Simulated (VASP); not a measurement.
NaCl7:

```
Cl Na
1.0
     5.94494    0.00000    0.00000
     0.00000    5.94494    0.00000
     0.00000    0.00000    5.94494
Cl Na
7 1
Direct
  0.82890 0.50000 0.00000
  0.17110 0.50000 0.00000
  0.50000 0.00000 0.82890
  0.50000 0.00000 0.17110
  0.00000 0.82890 0.50000
  0.00000 0.17110 0.50000
  0.50000 0.50000 0.50000
  0.00000 0.00000 0.00000
```

The cell comes from a database or a generator and needn't be the stable form of this composition.

| Item | Value |
| --- | --- |
| Program | VASP 6.6.1 |
| Task | single point |
| Functional | PBE |
| Potentials or basis | VASP PAW PBE potentials, release 64 (Cl, Na_pv) |
| Cutoff | 520 eV |
| k mesh | 5 × 5 × 5 |
| Occupations | fermi-dirac, width 0.05 eV |
| Spin | no spin polarisation |

On this cell: pressure 1.4 GPa; largest force 0.265 eV/Å; band gap on the k mesh 0.53 eV, indirect (least direct gap 0.65 eV).

The same run follows on a disturbed copy (atoms moved at random, drawn with an rms of 0.05 Å):

```
Cl Na
1.0
     5.94494    0.00000    0.00000
     0.00000    5.94494    0.00000
     0.00000    0.00000    5.94494
Cl Na
7 1
Direct
  0.82491 0.49098 0.00438
  0.17855 0.49298 0.00542
  0.49968 0.00254 0.82666
  0.49939 0.00111 0.16378
  0.00144 0.83908 0.50286
  0.00026 0.17203 0.50071
  0.49472 0.50175 0.50199
  0.00802 0.99719 0.99724
```

Question: What changes?

Answer: The energy moves by +6.8 meV/atom; pressure 1.7 GPa; largest force 1.027 eV/Å; band gap on the k mesh 0.22 eV, indirect (least direct gap 0.35 eV).

Forces in eV/Å, atoms in the order of the input:
```
Cl   0.227  0.049 -0.007
Cl  -0.252  0.043  0.006
Cl   0.014 -0.013 -0.600
Cl   0.015 -0.038  0.635
Cl   0.006 -1.027 -0.001
Cl  -0.010  0.987 -0.009
Cl   0.012  0.011 -0.031
Na  -0.012 -0.011  0.007
```

Stress tensor (GPa, compression positive):
```
 0.72  0.01  0.00
 0.01  2.37 -0.02
 0.00 -0.02  1.92
```

Caveats: an odd mesh through Γ misses points on the zone boundary, where band edges often lie.

Run times: of two timed runs behind this (PBE single point; inputs of 8 atoms), the shorter took 76 s of wall time and the longer 9 min, on one MPI rank of Intel Xeon Platinum 8488C (Sapphire Rapids). Launch command: `mpirun -np 1 vasp_std > vasp.out`. The hosts were shared, so the times are rough.
